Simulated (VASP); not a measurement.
Wanted: the native input for a VASP 6.6.1 run.

```
Task                   : relaxation of cell and atoms
Functional             : PBE
Potentials or basis    : VASP PAW PBE potentials, release 64 (Zr_sv, H)
Cutoff                 : 520 eV
k mesh                 : 8 × 8 × 6
Occupations            : gaussian, width 0.1 eV
Spin                   : no spin polarisation
Further INCAR settings : ALGO = Normal; EDIFF = 1e-06; IBRION = 2; EDIFFG = -0.01; NSW = 90; ISIF = 3
```

The structure of ZrH lies in POSCAR:

```
ZrH
1.0
    3.2427917000      0.0000000000      0.0000000000
    0.0000000000      3.2427917000      0.0000000000
    0.0000000000      0.0000000000      4.9480000000
Zr H
2 2
Direct
    0.0000000000      0.5000000000      0.0000000000
    0.5000000000      0.0000000000      0.5000000000
    0.0000000000      0.0000000000      0.7500000000
    0.0000000000      0.0000000000      0.2500000000
```

The input as run:

INCAR

```
SYSTEM = ZrH
PREC = Accurate ; ENCUT = 520
EDIFF = 1E-6 ; ISMEAR = 0
SIGMA = 0.1 ; LREAL = .False.
LASPH = .True. ; NELM = 120
ALGO = Normal ; ISIF = 3
LWAVE = .False. ; LCHARG = .False.
GGA = PE ; IBRION = 2
NSW = 90 ; EDIFFG = -0.01
```

KPOINTS

```
Automatic mesh
0
Gamma
  8 8 6
  0 0 0
```

Potentials or basis: VASP PAW PBE potentials, release 64 (Zr_sv, H).

Run with:

```sh
$ cat potpaw_PBE.64/Zr_sv/POTCAR potpaw_PBE.64/H/POTCAR > POTCAR
$ mpirun -np 1 vasp_std > vasp.out
```

Results of the run:

```
Relaxed volume                         : 13.10 Å³/atom
Relaxed cell                           : a = 3.226 Å, b = 3.226 Å, c = 5.036 Å, α = 90.00°, β = 90.00°, γ = 90.00°
Space group after relaxing (to 0.05 Å) : P4_2/mmc (No. 131)
Energy gained by relaxing              : 1.2 meV/atom
Ionic steps                            : 5
Pressure after relaxing                : -0.1 GPa
Band gap on the k mesh                 : none (metal or under the smearing width)
```

Wall time 61 s on 1 thread of Intel(R) Xeon(R) 6975P-C (Granite Rapids), with other jobs on the host, peak memory 0.19 GiB.
